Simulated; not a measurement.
# Pb3O4: the band gap up the ladder of functionals

The task here is to estimate one member of a computed series from the others.

The runs shown are made with an electronic-structure code. PAW datasets, plane waves. Spin-unpolarised throughout; all numbers are computed.

## Starting point

The cell was relaxed beforehand with r2SCAN.

It is orthorhombic, Pbam (No. 55); a = 6.960 Å, b = 9.944 Å, c = 3.449 Å in the conventional setting, 17.05 Å³ an atom. Pb has 4 O at 2.31–2.54 Å; Pb has 6 O at 2.16–2.23 Å; O has 4 Pb at 2.23–2.54 Å; O has 3 Pb at 2.16–2.31 Å.

Structure file:

```
CELL_PARAMETERS angstrom
6.95981 0.00000 0.00000
0.00000 9.94413 0.00000
0.00000 0.00000 3.44894
ATOMIC_POSITIONS crystal
Pb 0.00799 0.80995 0.00000
Pb 0.49201 0.30995 0.00000
Pb 0.00000 0.50000 0.50000
Pb 0.50799 0.69005 0.00000
Pb 0.99201 0.19005 0.00000
Pb 0.50000 0.00000 0.50000
O 0.84447 0.59244 0.00000
O 0.15553 0.40756 0.00000
O 0.65553 0.09244 0.00000
O 0.34447 0.90756 0.00000
O 0.85022 0.30952 0.50000
O 0.64978 0.80952 0.50000
O 0.35022 0.19048 0.50000
O 0.14978 0.69048 0.50000
```

The first run:

input.yaml

```yaml
crystal:
  lattice:
    - [6.9598139728, 0.0, 0.0]
    - [0.0, 9.9441337173, 0.0]
    - [0.0, 0.0, 3.4489448962]
  atoms:
    - { symbol: Pb, position: [0.0079931043, 0.8099523406, 0.0] }
    - { symbol: Pb, position: [0.4920068957, 0.3099523406, 0.0] }
    - { symbol: Pb, position: [0.0, 0.5, 0.5] }
    - { symbol: Pb, position: [0.5079931043, 0.6900476594, 0.0] }
    - { symbol: Pb, position: [0.9920068957, 0.1900476594, 0.0] }
    - { symbol: Pb, position: [0.5, 0.0, 0.5] }
    - { symbol: O, position: [0.844472118, 0.592436792, 0.0] }
    - { symbol: O, position: [0.155527882, 0.407563208, 0.0] }
    - { symbol: O, position: [0.655527882, 0.092436792, 0.0] }
    - { symbol: O, position: [0.344472118, 0.907563208, 0.0] }
    - { symbol: O, position: [0.8502179685, 0.309519436, 0.5] }
    - { symbol: O, position: [0.6497820315, 0.809519436, 0.5] }
    - { symbol: O, position: [0.3502179685, 0.190480564, 0.5] }
    - { symbol: O, position: [0.1497820315, 0.690480564, 0.5] }
kpoints:
  mp_grid: { grid: [4, 4, 8] }
  band_path:
    path:
      - [[0.0, 0.0, 0.0], [0.5, 0.0, 0.0], [0.5, 0.5, 0.0], [0.0, 0.5, 0.0], [0.0, 0.0, 0.0], [0.0, 0.0, 0.5], [0.5, 0.0, 0.5], [0.5, 0.5, 0.5], [0.0, 0.5, 0.5], [0.0, 0.0, 0.5]]
      - [[0.5, 0.0, 0.0], [0.5, 0.0, 0.5]]
      - [[0.0, 0.5, 0.0], [0.0, 0.5, 0.5]]
      - [[0.5, 0.5, 0.0], [0.5, 0.5, 0.5]]
    npoints: 10
hamiltonian:
  xc: pbe
scf:
  occupations: { method: fermi_dirac, width: 0.02 }
  n_extra_bands: 7
output:
  forces: true
  stress: true
  eigenvalues: true
```

Among the steps run: PBE band path; r2SCAN at the same geometry; HSE06; PBE+SOC; PBE0 at the same geometry.

One of the session's tables, all rows but one given; the rest of the session is left out.

```
  level  gap (eV)
    PBE      1.08
 r2SCAN      1.35
  HSE06      1.88
PBE+SOC         ?
   PBE0      2.55
```

**Question.** Estimate the row for PBE+SOC.

The run gave: gap (eV): 1.04. In the column «gap (eV)» it is the lowest.

Meshes: PBE 4×4×8, r2SCAN 4×4×8, HSE06 2×2×4, PBE+SOC 4×4×8, PBE0 2×2×4

What this shows: The gap runs from 1.04 eV (PBE+SOC) to 2.55 eV (PBE0). PBE reaches 58 % of the HSE06 value, and r2SCAN 72 %. PBE0 lies 0.68 eV above HSE06, which differs from it by screening the long-range exchange.

Limits of these values: Warnings in the runs' records: stress scf threshold loose, stress exchange threshold loose.

Time and hardware: 5 timed runs behind this (inputs of 14 atoms) needed 17 to 91 s of wall time each (median 31 s), on one NVIDIA H100 GPU, with 2 threads of AMD EPYC 7R13 (Zen 3). For example: PBE band structure, 17 s; r2SCAN single point, 31 s; PBE0 single point, 78 s; HSE06 single point, 91 s. The times give a sense of scale, and aren't a controlled comparison. The hosts were shared, so the times are rough. The program was a development build.
